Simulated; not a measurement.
# Al2O3: an axial (c/a) deformation path

An exercise on one series of results from a longer session: the logs are not shown, and one member is left open.

Method: DFT r2SCAN, scalar-relativistic, plane waves, PAW.

**The system as given**

Symmetry: R3m, No. 160, trigonal system. The conventional cell has a = 3.002 Å, b = 3.002 Å, c = 17.300 Å, α = 90.00°, β = 90.00°, γ = 120.00°. Around Al (site symmetry 3m) lie 6 O at 1.96 to 1.98 Å. Al (site symmetry 3m) is surrounded by 5 O at 1.73 to 1.96 Å. Around O (site symmetry 3m) lie 3 Al at 1.73 Å. O (site symmetry 3m) is surrounded by 4 Al at 1.92 to 1.98 Å. Around O (site symmetry 3m) lie 4 Al at 1.96 Å.

Coordinates:

```
CELL_PARAMETERS angstrom
1.50084 0.86651 5.76671
-1.50084 0.86651 5.76671
0.00000 -1.73302 5.76671
ATOMIC_POSITIONS crystal
Al 0.80706 0.80706 0.80706
Al 0.30674 0.30674 0.30674
O 0.97183 0.97183 0.97183
O 0.41788 0.41788 0.41788
O 0.19349 0.19349 0.19349
```

It goes back to an entry of the Materials Project, which need not be the stable form.

No relaxation comes first: the listed cell is the starting point.

**Zero of energy**

The reference gives a free energy of -2794.7804 eV, pressure 0.68 GPa, largest force 0.023 eV/Å and gap on the mesh 5.09 eV. It was computed beforehand with the settings of the runs below.

The first run:

At fixed volume and fractional coordinates, lengths along (0.000, 0.000, 1.000) are scaled against those across it; ρ is that ratio over its starting value.

The input, input.yaml:

```yaml
crystal:
  lattice:
    - [1.5843909772, 0.9147485572, 5.1745709616]
    - [-1.5843909772, 0.9147485572, 5.1745709616]
    - [0.0, -1.8294971144, 5.1745709616]
  atoms:
    - { symbol: Al, position: [0.80706128, 0.80706128, 0.80706128] }
    - { symbol: Al, position: [0.30673961, 0.30673961, 0.30673961] }
    - { symbol: O, position: [0.97182741, 0.97182741, 0.97182741] }
    - { symbol: O, position: [0.41787587, 0.41787587, 0.41787587] }
    - { symbol: O, position: [0.19349481, 0.19349481, 0.19349481] }
basis:
  ecutwfc: 500
kpoints:
  mp_grid: { grid: [12, 12, 12] }
hamiltonian:
  xc: r2scan
scf:
  occupations: { method: gaussian, width: 0.05 }
output:
  forces: true
  stress: true
  eigenvalues: true
```

Command:

```bash
> dft run input.yaml --threads 1 --pin off --max-ram 2560MiB --backend cpu --events-out ev --progress --plain --runs-dir out
```

Steps of the session up to this table: At ρ = 0.850; ρ = 1.200; Point ρ = 0.920; At ρ = 1.100; ρ = 0.960; ρ = 1.050; ρ = 0.800; ρ = 1.300.

One table of the session follows, with a row left open; its other results are not shown here.

The scan, with free energies counted from the undisturbed cell:

| ρ | ΔE (meV/atom) | pressure (GPa) | gap on the mesh (eV) |
| --- | --- | --- | --- |
| 0.800 | 327.4 | 6.2 | 4.00 |
| 0.850 | 175.9 | 2.2 | 4.39 |
| 0.920 | 48.2 | -0.1 | 4.73 |
| 0.960 | 12.2 | -0.1 | 4.92 |
| 1.000 | 0.0 | 0.7 | 5.09 |
| 1.050 | 16.0 | 2.6 | 5.25 |
| 1.100 | ? | ? | ? |
| 1.200 | 249.9 | 13.1 | 4.83 |
| 1.300 | 542.2 | 23.1 | 3.68 |

Q: Estimate the row for ρ = 1.100 from the others.

Worked estimate for «ΔE (meV/atom)». A straight line through the neighbours (1.050, 16.0) and (1.200, 249.9) gives 16.0 + (249.9 − 16.0) × (1.100 − 1.050) / (1.200 − 1.050) = 94.0; a parabola fitted to 4 rows on both sides gives 66.9.

The run gave: ΔE (meV/atom): 64.3; pressure (GPa): 5.4; gap on the mesh (eV): 5.34. In «ΔE (meV/atom)» the line misses by +29.7 and the parabola by +2.6.

Time and hardware: 9 of the runs behind this (r2SCAN single point; inputs of 5 atoms) took 29 to 46 s of wall time each (median 31 s), on one thread of Arm Neoverse V2. The hosts were shared, and the program was a development build.
